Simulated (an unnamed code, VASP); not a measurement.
Two plane-wave programs on Hf2S

```xyz
6
Lattice="3.3462 0.0000 0.0000 -1.6731 2.8979 0.0000 0.0000 0.0000 11.6653" Properties=species:S:1:pos:R:3 pbc="T T T"
Hf    1.6731    0.9660   10.4823
Hf    0.0000    1.9319    4.6497
Hf    1.6731    0.9660    7.0156
Hf    0.0000    1.9319    1.1830
S     0.0000    0.0000    8.7490
S     0.0000    0.0000    2.9163
```

Alike in both runs: functional PBEsol; k mesh 12 × 12 × 4; occupations gaussian, width 0.1 eV; no spin polarisation.

The unnamed code relaxed the structure, and its values are those at the end. VASP's run is a single point on that final structure, the one shown.

|  | VASP | unnamed code |
| --- | --- | --- |
| version | VASP 6.6.1 | unnamed code |
| potentials or method | VASP PAW PBE potentials, release 64 (Hf_pv, S) | scalar-relativistic, plane waves, PAW |
| plane-wave cutoff (eV) | 520 | 420 |
| valence electrons in the cell | 52 | 116 |

The unnamed code gave:

| Item | Value |
| --- | --- |
| gap on the k mesh at the Fermi level (eV) | none |
| pressure (GPa) | 0.0 |

Task: Estimate VASP's values.

Result: gap on the k mesh at the Fermi level (eV): none; pressure (GPa): -0.4.

A gap of «none» marks a metal or a gap that the smearing closes. The two sets of potentials don't hold the same shells in valence.

Caveats: the PAW data sets were made with another functional, which shifts forces and pressure a little (VASP). Spin-orbit coupling is left out, which matters for the levels of Hf.

Time and hardware:

|  | unnamed code | VASP |
| --- | --- | --- |
| wall time | 149 s | not given |
| run on | 1 thread | 1 core |
| processor | Arm Neoverse V2 | Intel Xeon 6975P-C (Granite Rapids) |
| launch command | `dft run input.yaml --threads 1 --pin off --max-ram 2560MiB --backend cpu --events-out ev --progress --plain --runs-dir out` | `mpirun -np 1 vasp_std > vasp.out` |

Each run was timed once on a shared host, so it is rough. The unnamed code's time covers its whole relaxation, of 6 steps. The unnamed code was a development build. These times show the scale of the cost.
